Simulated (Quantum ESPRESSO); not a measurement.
# ScF3: dielectric tensor and Born charges under several settings

```xyz
4
Lattice="4.0125 0.0000 0.0000 0.0000 4.0125 0.0000 0.0000 0.0000 4.0125" Properties=species:S:1:pos:R:3 pbc="T T T"
Sc    0.0000    0.0000    0.0000
F     0.0000    0.0000    2.0062
F     0.0000    2.0062    0.0000
F     2.0062    0.0000    0.0000
```

All runs used Quantum ESPRESSO 7.5; k mesh 6 × 6 × 6, shifted; given cell; no spin polarisation; cutoff 612 eV; occupations smeared at first, fixed for the response.

```csv
level,potentials,pressure (GPa),ε∞ (diagonal),Born charge of atom 1 (e)
LDA,GBRV 1.5 LDA,-3.0,2.26,3.97
PBEsol,GBRV 1.5 PBEsol,0.5,2.25,3.98
WC,GBRV 1.5 PBE,0.9,2.24,3.97
BLYP,GBRV 1.5 PBE,5.4,2.22,3.95
AM05,GBRV 1.5 PBE,?,?,?
```

What stands in the row left open?

Pressure 1.5 GPa; ε∞ 2.24; Born charge of atom 1 3.99 e.

Caveats: the potentials were made for another functional, which shifts forces and pressure (some runs); the cell is more than 3 GPa from zero pressure, which shifts response properties (some runs).

For the row left open. Caveat: the potentials were made for another functional, which shifts forces and pressure.

Timing: 5 timed runs behind this (inputs of 4 atoms) took 3.5 to 4.2 min of wall time each (median 3.8 min), on one thread of Intel Xeon at 2.5 GHz (Skylake/Cascade Lake). The hosts were shared with other jobs, which can slow a run.
